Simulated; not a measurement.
A plane-wave DFT run (scalar-relativistic PAW potentials unless the input names others): input and command.

```yaml
crystal:
  lattice:
    - [4.1686427842, 0.0, 0.2576592585]
    - [0.0, 2.9552462703, 0.0]
    - [-0.2571894474, 0.0, 4.1686717961]
  atoms:
    - { symbol: TIx, position: [0.750008213, 0.5, 0.749991787], spin: -0.06 }
    - { symbol: Ti, position: [0.249991787, 0.5, 0.250008213], spin: -0.06 }
    - { symbol: Fe, position: [0.2499970435, 0.0, 0.7499970435], spin: 0.15 }
    - { symbol: Fe, position: [0.7500029565, 0.0, 0.2500029565], spin: 0.15 }
basis:
  ecutwfc: 420
kpoints:
  mp_grid: { grid: [8, 12, 8] }
hamiltonian:
  xc: pbe
scf:
  occupations: { method: gaussian, width: 0.1 }
  max_iter: 100
output:
  forces: true
  eigenvalues: true
  stress: true
magnetization:
  spin_polarized: true
```

```bash
dft run input.yaml --threads 2 --pin off --max-ram 5120MiB --backend cpu --events-out ev --progress --plain --runs-dir out
```

Question: Will this input run?

Answer: The program refuses it, because of an unknown element (crystal.atoms[0].symbol: "Ti" → "TIx"). With the sound run's settings it is accepted.

Abridged log:
```
Error: YAML parse error: error: line 7 column 17: `TIx` is not an element symbol (H … Og, case-exact)
 --> <input>:7:17
  |
5 |     - [-0.2571894474, 0.0, 4.1686717961]
6 |   atoms:
7 |     - { symbol: TIx, position: [0.750008213, 0.5, 0.749991787], spin: -0.06 }
  |                 ^ `TIx` is not an element symbol (H … Og, case-exact)
8 |     - { symbol: Ti, position: [0.249991787, 0.5, 0.250008213], spin: -0.06 }
9 |     - { symbol: Fe, position: [0.2499970435, 0.0, 0.7499970435], spin: 0.15 }
  |
```